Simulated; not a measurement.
A plane-wave DFT run (scalar-relativistic PAW potentials unless the input names others): input and command.

```yaml
crystal:
  lattice:
    - [5.1049014209, 0.007848329, 0.2261428592]
    - [-0.007848329, -4.0697651184, -0.0686800096]
    - [-0.2261428592, -0.0686800096, -4.3992459713]
  atoms:
    - { symbol: Ga, position: [-0.0113150955, 0.508161108, 0.5008188595] }
    - { symbol: Ga, position: [0.4961488283, -0.021196028, 0.4935965753] }
    - { symbol: Ga, position: [0.5002303159, 0.5008702256, 0.0073740337] }
    - { symbol: Ga, position: [0.0141499173, 0.0007893679, -0.0069916048] }
    - { symbol: "N", position: [0.7681466393, 0.7555144503, 0.7512357821] }
    - { symbol: "N", position: [0.2631500565, 0.2321254575, 0.7460082876] }
    - { symbol: "N", position: [0.2237874663, 0.7621529372, 0.25408016] }
    - { symbol: "N", position: [0.7457018719, 0.2615824815, 0.2538779066] }
basis:
  ecutwfc: 420
kpoints:
  mp_grid: { grid: [6, 6, 6] }
hamiltonian:
  xc: lda
scf:
  occupations: { method: gaussian, width: 0.05 }
  mixing: { preconditioner: none }
output:
  forces: true
  eigenvalues: true
  stress: true
```

```bash
dft run input.yaml --threads 2 --pin off --max-ram 5120MiB --backend cpu --events-out ev --progress --plain --runs-dir out
```

Abridged log:
```
Pseudopotentials: kind: paw
Pseudopotential: Ga, paw, valence charge 13, recommended cutoff 420 eV (normal)
Pseudopotential: N, paw, valence charge 5, recommended cutoff 420 eV (normal)
Functional definition: SPW92
Crystal: 8 atoms, lattice volume = 91.165 Å³
Basis set: ecut = 420 eV, 1789 PW (Γ)
Bands: 44, of which v1, the nominal top of the filled ones, is band 36 counted from 1 (35 counted from 0)
Symmetry: 1 space group operations
Space group: P1 (ITA 1), of the structure as read, at distance tolerance 4.5e-5 Å
k-points: 112 of 216 (time reversal used)
Initial density: superposition of atomic densities (neutral atoms: chi_scale 0, normalization atom), corrected by the library's trained network
Initial wavefunctions: pseudopotential atomic-orbital guess
Functional: x = slater, c = lda
SCF iter   1: F=—  HF=-16326.183159 eV  |F-HF|=—  |Δ(HF+E_count)|=         —  Δρ=1.28e-2  dr2=1.40e-1  ethr=1.77e-3  ⟨swp⟩=6.3  Hψ=18437  notcnv=0  defer=16
SCF iter   2: F=—  HF=-16326.151065 eV  |F-HF|=—  |Δ(HF+E_count)|=   3.21e-2  Δρ=6.61e-3  dr2=2.98e-2  ethr=1.95e-4  ⟨swp⟩=2.2  Hψ=8056  notcnv=0  defer=346
SCF iter   3: F=—  HF=-16326.142282 eV  |F-HF|=—  |Δ(HF+E_count)|=   8.78e-3  Δρ=1.72e-3  dr2=1.14e-3  ethr=4.14e-5  ⟨swp⟩=2.0  Hψ=6664  notcnv=0  defer=234
automatic band count: iteration 3 solves 43 bands in place of 44: the levels show a gap, and the empty bands left out lie too high to hold charge; the band table lists the bands solved (type scf.n_extra_bands for more)
SCF iter   4: F=—  HF=-16326.141901 eV  |F-HF|=—  |Δ(HF+E_count)|=   3.80e-4  Δρ=6.86e-4  dr2=2.35e-4  ethr=1.59e-6  ⟨swp⟩=3.0  Hψ=8597  notcnv=0  defer=234
SCF iter   5: F=—  HF=-16326.141836 eV  |F-HF|=—  |Δ(HF+E_count)|=   6.56e-5  Δρ=2.56e-4  dr2=6.95e-5  ethr=3.27e-7  ⟨swp⟩=2.0  Hψ=8550  notcnv=0  defer=234
SCF iter   6: F=—  HF=-16326.141822 eV  |F-HF|=—  |Δ(HF+E_count)|=   1.38e-5  Δρ=4.01e-5  dr2=8.22e-7  ethr=9.66e-8  ⟨swp⟩=2.0  Hψ=5974  notcnv=0  defer=234
SCF iter   7: F=—  HF=-16326.141822 eV  |F-HF|=—  |Δ(HF+E_count)|=   3.88e-8  Δρ=1.72e-5  dr2=2.97e-7  ethr=1.39e-10  ⟨swp⟩=9.4  Hψ=21656  notcnv=0
SCF iter   8: F=-16326.141822 eV  HF=-16326.141822 eV  |F-HF|=2.84e-8  |Δ(HF+E_count)|=   6.15e-8  Δρ=6.76e-6  dr2=3.82e-8  ethr=1.39e-10  ⟨swp⟩=2.9  Hψ=18529  notcnv=0
SCF 1 converged in 8 iterations: F = -16326.141822 eV  dr2 = 3.82e-8
SCF converged after 8 iterations
Free energy (F): -16326.141822 eV
Harris-Foulkes:  -16326.141822 eV  (|F-HF|=2.84e-8)
Internal energy: -16326.141822 eV  (E = F + TS)
E sigma→0 (E₀):  -16326.141822 eV
Fermi energy:    10.268573 eV
--- Forces (eV/Å), atoms counted from 1 ---
  atom   1  Ga     0.78027215     0.36168596    -0.39090440
  atom   2  Ga     0.46313250    -1.26900807    -0.39320030
  atom   3  Ga    -0.47262743    -0.34151101     0.96085821
  atom   4  Ga    -1.63931325    -1.95039262     0.90860503
  atom   5  N     -1.26322838     0.63469791     0.06811970
  atom   6  N     -0.27357191    -0.90816867    -0.00875932
  atom   7  N      2.30624440     2.09703380    -1.03176672
  atom   8  N      0.09912019     1.37573647    -0.11292305
--- Stress (GPa, compression-positive) ---
      -25.110925       0.757875     -15.034705
        0.757875       7.442490      -6.581490
      -15.034703      -6.581490       7.609927
  P = ⅓ Tr σ = -3.3528 GPa (-33.528 kbar)
```

Apart from outputs and empty bands, the input differs from a reference run on usual settings in scf.mixing.preconditioner: not typed → "none". The reference, at the same geometry (not necessarily relaxed), gave pressure -3.35 GPa, largest force 3.283 eV/Å, gap on the mesh 0.91 eV. This run converged in 8 SCF iterations (reference: 7) with an energy at zero smearing within 0.01 meV/atom of the reference's, pressure -3.35 GPa, largest force 3.283 eV/Å, gap on the mesh 0.91 eV.

The run took 7.4 s on 2 threads of AMD EPYC 9R45 96-Core Processor (Zen 5) (shared host), peak memory 0.59 GiB.